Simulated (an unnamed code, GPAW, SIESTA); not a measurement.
**YCl: 3 runs at one level of theory**

```
Y Cl
1.0
     1.87615    1.08320    9.17500
    -1.87615    1.08320    9.17500
     0.00000   -2.16639    9.17500
Y Cl
2 2
Direct
  0.78317 0.78317 0.78317
  0.21683 0.21683 0.21683
  0.61170 0.61170 0.61170
  0.38830 0.38830 0.38830
```

Alike in all runs: task single point; functional PBEsol; k mesh 8 × 8 × 8; occupations fermi-dirac, width 0.05 eV; no spin polarisation; no spin-orbit coupling. Pressure is positive in compression and, in plane waves, holds the error of the finite cutoff.

```csv
program and potentials,plane-wave cutoff (eV),notes,pressure (GPa),largest force (eV/Å)
"GPAW, PAW data sets generated for this functional",600,-,-0.82,0.163
"unnamed code, all-electron LAPW, scalar-relativistic",-,-,-0.62,0.145
"SIESTA, files PseudoDojo sr-pbesol-0.4.1-standard, DZP (energy shift 0.003 Ry; two zetas on semicore shells)",-,atomic basis,-0.22,0.118
```

Force on atom 1 (Y), eV/Å:

```tsv
program and potentials	x	y	z
GPAW, PAW data sets generated for this functional	0.000	0.000	-0.163
unnamed code, all-electron LAPW, scalar-relativistic	0.000	0.000	-0.145
SIESTA, files PseudoDojo sr-pbesol-0.4.1-standard, DZP (energy shift 0.003 Ry; two zetas on semicore shells)	0.000	0.000	-0.006
```

The pressure spans -0.82 (GPAW, PAW data sets generated for this functional) to -0.22 GPa (SIESTA, files PseudoDojo sr-pbesol-0.4.1-standard, DZP (energy shift 0.003 Ry; two zetas on semicore shells)), with all-electron results at -0.62. Rows in atomic bases carry the error of their basis and grid, which can be large.

The functional is the same throughout but for its coding, so the spread measures potentials, basis and numerics; runs on potential files found faulty are left out.

Wall times with 4 atoms in the input: PBEsol single point in the unnamed code, 35 s on 2 threads of Intel Xeon Platinum 8375C (Ice Lake). Each time covers all that its run computed. The hosts were shared, so the times are rough. The unnamed code was a development build.
